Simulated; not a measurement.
Property card for NbTe2

Level of theory: DFT PBE, scalar-relativistic, plane waves, PAW.

Settings: cutoff 420 eV, Γ-centred mesh 12×12×8 on the computed 3-atom cell, Gaussian smearing of 0.10 eV; no spin polarisation.

The structure is relaxed at this level of theory with its symmetry kept, and needn't be the ground state of this composition.

```cif
data_structure
_symmetry_space_group_name_H-M 'P-3m1'
_symmetry_Int_Tables_number 164
_cell_length_a 3.6837
_cell_length_b 3.6837
_cell_length_c 7.3609
_cell_angle_alpha 90.000
_cell_angle_beta 90.000
_cell_angle_gamma 120.000
_cell_volume 86.50
loop_
_atom_site_label
_atom_site_type_symbol
_atom_site_symmetry_multiplicity
_atom_site_Wyckoff_symbol
_atom_site_fract_x
_atom_site_fract_y
_atom_site_fract_z
_atom_site_occupancy
Nb1 Nb 1 a 0.00000 0.00000 0.00000 1
Te1 Te 2 d 0.66667 0.33333 0.74968 1
```

Q: Formation energy from the elements' standard states (uncorrected)?

A: -0.425 eV/atom.

Q: Kohn–Sham band gap?

A: none (metal).

Q: Density of states at the Fermi level?

A: 2.4 states/eV per cell.

Q: Orbital (Löwdin) character within 0.5 eV of the Fermi level?

A: Nb 4d 63 %, Te 5p 34 %.

Q: Bader charge by site (e)?

A: Nb (1 in the cell) 1.11, Te (2 in the cell) -0.55.

Spin-orbit coupling is left out, which matters for the bands of heavy elements. The cell holds layers, chains or molecules and no dispersion correction was added, so their binding is poorly described.

Another cell of NbTe2 relaxed alike, in C2/m, lies 37 meV/atom lower, so this cell isn't the stable form at this level.

It was relaxed from a Materials Project cell. Löwdin shares on free-atom orbitals overweight diffuse shells.

Wall time of the runs, where recorded: PBE single point (3 atoms), 27 s; PBE cell relaxation (2 runs, 3 to 9 atoms), 40 s to 5.2 min each. They ran on one thread of AMD EPYC 9R45 (Zen 5). Launch command: `dft run input.yaml --threads 1 --pin off --max-ram 2560MiB --backend cpu --events-out ev --progress --plain --runs-dir out`. This isn't a like-for-like benchmark. The hosts were shared with other jobs. The program was a development build.
